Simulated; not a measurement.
How the vibrations of NiO2 change with volume

All numbers below come from DFT PBE+D3(BJ), scalar-relativistic, plane waves, PAW. Settings: 420 eV plane-wave cutoff, Γ-centred 12×12×6 mesh, fixed occupations. No spin polarisation. Phonons by linear response, acoustic sum rule imposed.

The cell, relaxed at this level:
```cif
data_structure
_symmetry_space_group_name_H-M 'R-3m:H'
_symmetry_Int_Tables_number 166
_cell_length_a 2.8135
_cell_length_b 2.8135
_cell_length_c 13.4319
_cell_angle_alpha 90.000
_cell_angle_beta 90.000
_cell_angle_gamma 120.000
_cell_volume 92.08
loop_
_atom_site_label
_atom_site_type_symbol
_atom_site_symmetry_multiplicity
_atom_site_Wyckoff_symbol
_atom_site_fract_x
_atom_site_fract_y
_atom_site_fract_z
_atom_site_occupancy
Ni1 Ni 3 a 0.00000 0.00000 0.00000 1
O1 O 6 c 0.66667 0.33333 0.07010 1
```

Cells at 0.98 and 1.02 times the equilibrium volume were relaxed in shape and atoms as far as symmetry leaves them free; γ = −d ln ν / d ln V, modes matched by rank.

Question: Give the optical frequencies at Γ without the LO field (cm⁻¹) at the three volumes and the mode Grüneisen parameters.

Answer:
| 0.98 V | V | 1.02 V | γ | degeneracy |
| --- | --- | --- | --- | --- |
| 486 | 483 | 482 | 0.22 | 2 |
| 558 | 555 | 553 | 0.22 | 2 |
| 569 | 565 | 562 | 0.30 | 1 |
| 638 | 636 | 635 | 0.12 | 1 |

Question: What pressures hold the two strained cells, and what bulk modulus follows?

Answer: 0.80 GPa at 0.98 V and -0.59 GPa at 1.02 V, so B = −dP/d ln V ≈ 35 GPa.

Question: How does the gap respond?

Answer: It is 0.92, 0.94 and 0.97 eV at 0.98, 1 and 1.02 V: dE_g/d ln V = 1.1 eV.

Question: And the dielectric constants (a third of the trace)?

Answer: ε∞: 11.94, 11.65, 11.37; ε0: 14.4, 14.1, 13.8, in order of rising volume.

Cost: 6 runs of about 21 core-minutes in all, on Intel Xeon Processor @ 2.70GHz (shared hosts).